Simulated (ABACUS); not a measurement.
## GaAgS2: equation of state with PBE

GaAgS2:

```
Ag Ga S
1.0
     4.06645   -4.06711    0.00000
     4.06645    4.06711    0.00000
    -4.05923    0.00000    5.19723
Ag Ga S
2 2 4
Direct
  0.11817 0.87225 0.50604
  0.87225 0.11817 0.00604
  0.61873 0.36928 0.50627
  0.36928 0.61873 0.00627
  0.70398 0.99457 0.25486
  0.49608 0.28294 0.75784
  0.99457 0.70398 0.75486
  0.28294 0.49608 0.25784
```

The cell comes from a database or a generator and needn't be the stable form of this composition.

* Program: ABACUS 3.10.1
* Task: equation of state
* Functional: PBE
* Potentials or basis: PseudoDojo NC SR 0.4.1 PBE standard
* Cutoff: 1116 eV
* Density cutoff: 4463 eV
* Basis: plane waves
* k mesh: 5 × 5 × 5
* Occupations: fermi-dirac, width 0.05 eV
* Spin: no spin polarisation

```
Equilibrium volume                        : 22.18 Å³/atom
Bulk modulus at fixed shape and positions : 63 GPa
Pressure derivative of the bulk modulus   : 4.7
```

Energy against volume, from the lowest point:
```csv
volume (Å³/atom),energy (meV/atom)
20.199,41.54
20.629,24.38
21.059,12.14
21.489,4.30
21.919,0.39
22.348,0.00
22.778,2.75
```

All runs of the series together: 11 min on 4 threads of AMD EPYC 9R45 96-Core Processor (Zen 5), on a shared host.

Caveat: the cell was scaled at fixed shape and fractional positions, which overstates the stiffness of a crystal with free parameters, most of all of layers and chains.
